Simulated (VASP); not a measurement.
A run of VASP 6.6.1 is set up as follows.

File INCAR:

```
SYSTEM = AgI
ALGO     = Normal         ! electronic algorithm
EDIFF    = 1E-6           ! SCF threshold, eV
ENCUT    = 520            ! plane-wave cutoff, eV
GGA      = CA             ! functional
GGA_COMPAT= .False.      
ISIF     = 2              ! what is computed and relaxed
ISMEAR   = 0              ! smearing method
KPAR     = 2            
LASPH    = .True.         ! aspherical terms in the spheres
LCHARG   = .False.        ! write CHGCAR
LMAXMIX  = 4              ! l up to which the mixer works
LORBIT   = 11             ! projections on sites
LREAL    = .False.        ! projectors in reciprocal space
LSORBIT  = .True.         ! spin-orbit coupling
LWAVE    = .False.        ! write WAVECAR
MAGMOM   = 0 0 0 0 0 0    ! initial moments
NBANDS   = 30             ! bands
NELM     = 100            ! most SCF steps
PREC     = Accurate       ! precision mode
SIGMA    = 0.02           ! smearing width, eV
```

The input KPOINTS:

```
k-points
0
Gamma
  6 6 6
  0 0 0
```

POSCAR

```
AgI
1.0
    0.0000000000      3.0845000000      3.0845000000
    3.0845000000      0.0000000000      3.0845000000
    3.0845000000      3.0845000000      0.0000000000
I Ag
1 1
Direct
    0.5000000000      0.5000000000      0.5000000000
    0.0000000000      0.0000000000      0.0000000000
```

KPOINTS_OPT

```
path GXWKGLUWLK,UX
10
line-mode
reciprocal
 0.0000000000  0.0000000000  0.0000000000  G
 0.5000000000  0.0000000000  0.5000000000  X

 0.5000000000  0.0000000000  0.5000000000  X
 0.5000000000  0.2500000000  0.7500000000  W

 0.5000000000  0.2500000000  0.7500000000  W
 0.3750000000  0.3750000000  0.7500000000  K

 0.3750000000  0.3750000000  0.7500000000  K
 0.0000000000  0.0000000000  0.0000000000  G

 0.0000000000  0.0000000000  0.0000000000  G
 0.5000000000  0.5000000000  0.5000000000  L

 0.5000000000  0.5000000000  0.5000000000  L
 0.6250000000  0.2500000000  0.6250000000  U

 0.6250000000  0.2500000000  0.6250000000  U
 0.5000000000  0.2500000000  0.7500000000  W

 0.5000000000  0.2500000000  0.7500000000  W
 0.5000000000  0.5000000000  0.5000000000  L

 0.5000000000  0.5000000000  0.5000000000  L
 0.3750000000  0.3750000000  0.7500000000  K

 0.6250000000  0.2500000000  0.6250000000  U
 0.5000000000  0.0000000000  0.5000000000  X
```

Potentials or basis: VASP PAW LDA potentials, release 64 (I, Ag).

The run is started by

```bash
$ cat potpaw_LDA.64/I/POTCAR potpaw_LDA.64/Ag/POTCAR > POTCAR
$ mpirun -np 2 vasp_ncl > vasp.out
```

Q: What does it give for the pressure?

A: -5.1 GPa.

Timing: the LDA band structure with spin-orbit coupling behind this (2 atoms in its input) took 1.7 min of wall time on 2 MPI ranks of Intel Xeon Platinum 8259CL (Skylake/Cascade Lake). The host was shared with other jobs.
